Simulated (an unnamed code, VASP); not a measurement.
One calculation of Al2Ru, two programs

The input POSCAR:

```
Al2Ru
1.0
   -1.5807629707      1.5969807111      4.2558240651
    1.5463810982     -1.5467208207      4.2245396220
    1.5614469953      1.5274048453     -4.2372475064
Al Ru
2 1
Direct
    0.6367552543      0.6869735162      0.0161113137
    0.3120922035      0.3647170365      0.0264437770
    0.0003896391     -0.0061878737      0.0201273540
```

Contents of INCAR.step1:

```
SYSTEM = Al2Ru
ALGO = Normal ; EDIFF = 1E-4
ENCUT = 520 ; GGA = PE
ISMEAR = 0 ; LASPH = .True.
LCHARG = .False. ; LREAL = .False.
LWAVE = .True. ; NBANDS = 17
NELM = 60 ; PREC = Accurate
SIGMA = 0.1
```

Contents of INCAR.step2:

```
SYSTEM = Al2Ru
ALGO = Normal ; EDIFF = 1E-6
ENCUT = 520 ; ISIF = 2
ISMEAR = 0 ; ISTART = 1
LASPH = .True. ; LCHARG = .False.
LMIXTAU = .True. ; LREAL = .False.
LWAVE = .False. ; METAGGA = R2SCAN
NBANDS = 17 ; NELM = 60
PREC = Accurate ; SIGMA = 0.1
```

KPOINTS

```
k-points
0
Gamma
  4 4 4
  0 0 0
```

Input for the unnamed code:

```yaml
crystal:
  lattice:
    - [-1.5807629707, 1.5969807111, 4.2558240651]
    - [1.5463810982, -1.5467208207, 4.224539622]
    - [1.5614469953, 1.5274048453, -4.2372475064]
  atoms:
    - { symbol: Al, position: [0.6367552543, 0.6869735162, 0.0161113137] }
    - { symbol: Al, position: [0.3120922035, 0.3647170365, 0.026443777] }
    - { symbol: Ru, position: [0.0003896391, -0.0061878737, 0.020127354] }
basis:
  ecutwfc: 500
kpoints:
  mp_grid: { grid: [4, 4, 4] }
hamiltonian:
  xc: r2scan
scf:
  occupations: { method: gaussian, width: 0.1 }
output:
  forces: true
  stress: true
  eigenvalues: true
```

Change from the starting cell: kmesh displaced: [4, 4, 4] Gamma-centred.

Alike in both runs: task single point; functional r2SCAN; k mesh 4 × 4 × 4; occupations gaussian, width 0.1 eV; no spin polarisation.

|  | VASP | unnamed code |
| --- | --- | --- |
| version | VASP 6.6.1 | unnamed code |
| potentials or method | VASP PAW PBE potentials, release 64 (Al, Ru_pv) | scalar-relativistic, plane waves, PAW |
| plane-wave cutoff (eV) | 520 | 500 |
| valence electrons in the cell | 20 | 22 |

|  | VASP | unnamed code | unnamed code less VASP |
| --- | --- | --- | --- |
| gap on the k mesh at the Fermi level (eV) | 0.26 | 0.26 | -0.002 |
| least direct gap on the mesh (eV) | 0.64 | 0.63 | -0.004 |
| pressure (GPa) | 0.0 | 0.1 | +0.10 |
| largest component of the traceless stress (GPa) | 3.19 | 3.14 | -0.049 |
| rms of the force components (eV/Å) | 0.570 | 0.571 | +0.0006 |

Atom by atom the forces differ by 0.008 eV/Å (rms over components). The functional is the same, so the differences come from potentials, cutoffs and numerics. The two sets of potentials don't hold the same shells in valence.

Caveats: the k mesh is coarse (spacing up to 0.72 Å⁻¹), so the values aren't converged; the PAW data sets were made with another functional, which shifts forces and pressure a little (VASP).

Run times:

- unnamed code: 2.4 s of wall time on 1 thread of an AMD EPYC 9R45 (Zen 5), started by `dft run input.yaml --threads 1 --pin off --max-ram 2560MiB --backend cpu --events-out ev --progress --plain --runs-dir out`.

Each time is that of a single run on a shared host, so it is rough. A time includes anything else that the run computed. The unnamed code was a development build.
